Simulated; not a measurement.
Theory: DFT PBE, scalar-relativistic, plane waves, PAW. Settings: cutoff 420 eV, Γ-centred meshes no coarser than 0.19 Å⁻¹ for metals and 0.3 Å⁻¹ for insulators (2π included), Gaussian smearing.

Temperature and zero-point effects are left out. The comparison covers the computed candidates alone. The k mesh leaves about 4 meV/atom of noise in metals. Spin–orbit coupling is left out. No run is spin-polarised.

4 distinct structures were compared, and only named types are asked about.

(1) Which is lower for ZrOs2, the MoSi2 (C11b) or the hexagonal Laves (C14) structure, and by how much?

Results:

(1) The hexagonal Laves (C14) structure, by 569 meV/atom. It takes 17.0 Å³/atom against 16.7.

Cost: 6 of the runs behind this (PBE cell relaxation) took 33 s to 10 min of wall time each (median 2.6 min), on one thread of Arm Neoverse V1 (where recorded). Some shared hosts; development build.
